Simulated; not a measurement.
## 4 guesses for GaGeTe and where they end

These are results of DFT PBE, scalar-relativistic, plane waves, PAW, not measurements. All cells share a 420 eV cutoff and Γ-centred k meshes spaced at most about 0.3 Å⁻¹ (about 0.25 or finer for metals, 2π included). No spin polarisation in the final relaxations.

Each guess was relaxed in cell and atoms at zero pressure, within the symmetry of its start. Temperature and zero-point effects are left out. Coordination counts Ge or Te atoms around Ga (for each partner element, those within 1.25 times its shortest distance or 1.15 times the sum of covalent radii, where it is the nearest in units of that sum or under 1.3).

| guess | made from | start group | V start (Å³/atom) | end group | V end (Å³/atom) | coordination at the end | gap on mesh (eV) | E over the lowest end (meV/atom) |
| --- | --- | --- | --- | --- | --- | --- | --- | --- |
| 1 | a Materials Project cell | R-3m | 28.7 | R-3m | 30.6 | Ga 4 | 0.29 | 0 |
| 2 | random cell | Cmmm | 23.5 | P4/mmm | 26.7 | Ga 4 | 0 | 446 |
| 3 | random cell | P4/mmm | 25.6 | P4/mmm | 33.9 | Ga 2 | 0 | 664 |
| 4 | random cell | P4mm | 24.9 | ? | ? | ? | ? | ? |

Guess 4 as it starts:

```xyz
3
Lattice="3.7091 0.0000 0.0000 0.0000 3.7091 0.0000 0.0000 0.0000 5.4250" Properties=species:S:1:pos:R:3 pbc="T T T"
Ga    1.8545    1.8545    3.4196
Ge    0.0000    0.0000    0.1190
Te    0.0000    0.0000    3.2695
```

**Question.** Predict the end of this guess and its energy over the lowest end.

**Answer.** It ends in space group P4mm (No. 99), with a = 3.701 Å, c = 6.276 Å, 28.7 Å³/atom and no gap. It lies 0.40 eV/atom over the lowest end, above guess 1 and below guess 2. Counting Ge or Te atoms around Ga, this end has Ga 8 and the lowest (guess 1) has Ga 4. The lowest (guess 1) holds Ge–Ge nets (shortest 2.51 Å); in this end the shortest Ge–Ge distance is 3.70 Å.

Space group P4mm (No. 99). a = 3.701 Å, b = 3.701 Å, c = 6.276 Å, α = 90.00°, β = 90.00°, γ = 90.00°
```csv
atom,site,symmetry,x,y,z
Ga,1b,4mm,0.5000,0.5000,0.7867
Ge,1a,4mm,0.0000,0.0000,0.9490
Te,1a,4mm,0.0000,0.0000,0.5193
```

Energies over the elements count from the elements' standard structures at the same level, with no fitted energy shifts.

**Question.** Is the lowest end bound against the elements?

**Answer.** Yes: its formation energy is −0.248 eV/atom. It lies below the elements, which doesn't yet make it stable against other compounds or structures.

No dispersion correction is applied, so the spacing and binding between layers, chains or molecules are poorly described (R-3m, P4mm), and this can change margins and order among such cells. These runs have no spin–orbit coupling, which can matter for Te. Kohn–Sham gaps at this level usually fall short of measured ones. The missing spin–orbit coupling can work the other way here. In P4mm, P4/mmm at 26.7 Å³/atom, P4/mmm at 33.9 Å³/atom an odd number of electrons in the primitive cell allows no gap without spin; a larger cell or a magnetic state could open one. A magnetic state wasn't ruled out in cells without spin, among them P4mm, P4/mmm at 26.7 Å³/atom, P4/mmm at 33.9 Å³/atom. The reference form of Te is held partly by dispersion forces, which this level lacks. Cells relaxed within their symmetry can be saddle points. Some structure types and database cells were kept out of the candidates from the start, so a known form may be missing.

Timing: 4 of the runs behind this (PBE cell relaxation; inputs of 3 to 6 atoms) took 84 s to 3.7 min of wall time each, on one thread of Intel Xeon Platinum 8259CL (Skylake/Cascade Lake). Launch command: `dft run input.yaml --threads 1 --pin off --max-ram 2560MiB --backend cpu --events-out ev --progress --plain --runs-dir out`. The hosts were shared, so the times are rough. The program was a development build.
